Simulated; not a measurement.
# ThPb3, space group Pm-3m: a comparison of functionals at one structure

Program: an electronic-structure code, Python API.

At the Python prompt:
```pycon
>>> import dft as az
>>> from tabulate import tabulate
>>> cell = (
...     az.Lattice.of((4.855, 0.0, 0.0), (0.0, 4.855, 0.0), (0.0, 0.0, 4.855))
...     .atom('Th', (0.0, 0.0, 0.0))
...     .atom('Pb', (0.0, 0.5, 0.5))
...     .atom('Pb', (0.5, 0.0, 0.5))
...     .atom('Pb', (0.5, 0.5, 0.0))
... )
>>> job = (
...     cell.calculation()
...     .pseudopotentials('paw')
...     .basis(260)
...     .kpoints(3, center='monkhorst-pack')  # the mesh must be finer for metals
...     .occupations('cold', width=0.15)
...     .mixing('anderson', ndim=6, beta=0.6)
...     .scf(tolerance=1e-05)
...     .forces()  # minus the gradient of the free energy
...     .stress()
... )
>>> rows = []
>>> for value in ['r2scan', 'rpbe', 'pbesol']:
...     summary = job.functional(value).run(threads=1).report
...     rows.append((value, summary['free_energy_ev'] / len(summary['lattice']['sites']), summary['n_iterations'], sum(summary['stress_gpa'][i][i] for i in range(3)) / 3, max(abs(f) for row in summary['forces_ev_ang'] for f in row), summary['n_kpoints']))
...
DeckWarning: basis.ecutwfc = 260 eV is below the records' recommended 500 eV, and the density's cutoff is lower with it unless basis.ecutrho_ratio is high enough to keep the records' density cutoff: compare with a run at a higher cutoff
DeckWarning: scf.convergence.dr2_threshold = 1e-5 eV is looser than this run's default, which is 1e-7 eV or tighter. The error in the forces grows as the threshold's square root, so leave the key out unless less accurate forces are enough
DeckWarning: output.stress: scf.convergence.dr2_threshold = 1e-5 eV is looser than the 4e-10 eV advised for a printed stress (1e-10 eV for each atom of the cell: 4). What an SCF threshold leaves in a [...]
DeckWarning: basis.ecutwfc = 260 eV is below the records' recommended 420 eV, and the density's cutoff is lower with it unless basis.ecutrho_ratio is high enough to keep the records' density cutoff: compare with a run at a higher cutoff
>>> print(tabulate(rows, headers=['functional', 'F/atom (eV)', 'iterations', 'P (GPa)', 'max component (eV/A)', 'k-points'], floatfmt='.4f', tablefmt='simple'))
functional      F/atom (eV)    iterations    P (GPa)    max component (eV/A)    k-points
------------  -------------  ------------  ---------  ----------------------  ----------
r2scan          -12251.6648             7     1.0047                  0.0000           4
rpbe            -12253.9842             5     3.7638                  0.0000           4
pbesol          -12080.1187             5    -1.3935                  0.0000           4
```

Notes:
- The cutoff lies under the one recommended for these potentials.
- Under the recommended cutoff a pressure can be off by several GPa, even in sign.
- The mesh is modest for a metal, so energies can be off by several to tens of meV an atom and pressures by half a GPa or more; differences at equal mesh fare better.
- Forces vanish by symmetry here and test nothing.
- Pressure is positive in compression.
- Spin-orbit coupling, which matters for elements this heavy, is left out.
- The structure is a deposited one; some such entries were measured under pressure or heat, so a shift against it needn't be the functional's error alone.
- Warnings are shown shortened and without file and line.
- Total energies of different functionals can't be compared; pressures, moments and gaps at this one structure can.
- It ran for 2.7 s on 1 thread of Intel(R) Xeon(R) 6975P-C (Granite Rapids), with other jobs on the host, peak memory 0.47 GiB.

(Lines on the test bed's own set-up are left out of the output.)
